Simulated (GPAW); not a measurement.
# TiMo and the effect of the functional

It takes space group Cmmm (No. 65, orthorhombic). The conventional cell has a = 3.187 Å, b = 4.721 Å, c = 4.251 Å, α = 90.00°, β = 90.00°, γ = 90.00°. Mo (site symmetry mmm) has 4 Ti at 2.66 Å and 4 Mo at 2.85 Å as nearest neighbours. Around Ti (site symmetry mmm) lie 4 Mo at 2.66 Å and 4 Ti at 2.85 Å.

The cell comes from a database or a generator and needn't be the stable form of this composition.

Kept alike: task single point; k mesh 10 × 10 × 6; occupations fermi-dirac, width 0.05 eV; no spin polarisation. Program: GPAW, potentials by row: PAW data sets generated for this functional (BLYP); the program's PAW data sets (release 1.2.1) made for this functional (LDA); GPAW PAW data sets (gpaw-data 1.2.1) (r2SCAN on files made for PBE), cutoff 600 eV. The mesh is that of the run's cell of 2 atoms. No spin-orbit coupling.

| run | pressure (GPa) |
| --- | --- |
| A | -11.75 |
| B | 5.00 |
| C | -1.55 |

Pressure is positive in compression; the values hold the error of the finite cutoff, so their zero can differ a little from the energy's minimum. For a metal such a mesh leaves the last digits unconverged.

Problem. The runs differ in the functional (and the potentials named above) alone: BLYP; LDA; r2SCAN. Which run is which?

Solution. Run A is LDA; run B is BLYP; run C is r2SCAN. The pressure runs from -11.75 (LDA) to 5.00 GPa (BLYP). A positive pressure means that the functional's own cell is larger than the one given, a negative one that it is smaller.

Wall time of the runs with 2 atoms in the input: BLYP single point, 32 s; LDA single point, 42 s; r2SCAN single point, 1.9 min. They ran on one thread of Intel Xeon 6975P-C (Granite Rapids). This isn't a like-for-like benchmark. The hosts were shared, so the times are rough.
